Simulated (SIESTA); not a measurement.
Crystal: AgI (Iodargyrite).

```xyz
4
Lattice="4.5900 0.0000 0.0000 -2.2950 3.9751 0.0000 0.0000 0.0000 7.5200" Properties=species:S:1:pos:R:3 pbc="T T T"
I     0.0000    2.6500    3.7600
I     2.2950    1.3250    0.0000
Ag    0.0000    2.6500    0.9776
Ag    2.2950    1.3250    4.7376
```

Program: SIESTA 5.4.2. Alike in all runs: task band structure; no spin polarisation; cell as given; k mesh 7 × 7 × 4; smearing fermi-dirac 0.05 eV; grid cutoff 800 Ry; energy shift 0.003 Ry.

Order these runs on this cell by their pressure, lowest first.
A. level AM05; potentials or basis PseudoDojo 0.4 standard (PBEsol files), DZP (energy shift 0.003 Ry; two zetas on semicore shells)
B. level BLYP; potentials or basis PseudoDojo 0.4 standard (PBE files), DZP (energy shift 0.003 Ry; two zetas on semicore shells)
C. level LDA; potentials or basis PseudoDojo 0.4 standard (LDA files), DZP (energy shift 0.003 Ry; two zetas on semicore shells)

C (-2.0 GPa), A (0.5 GPa), B (4.9 GPa).

Caveats: short orbitals over semicore shells can move pressures by several GPa; the basis of atomic orbitals isn't converged, which shifts pressures, moduli and gaps; the potentials were made for another functional, which shifts forces and pressure (some runs).

Wall times with 4 atoms in the input: BLYP band structure, 34 s on one thread of Intel Xeon 6975P-C (Granite Rapids); AM05 band structure, 40 s on one thread of Intel Xeon 6975P-C (Granite Rapids); LDA band structure, 68 s on one thread of Intel Xeon Platinum 8259CL (Skylake/Cascade Lake). This isn't a like-for-like benchmark. The hosts were shared with other jobs.
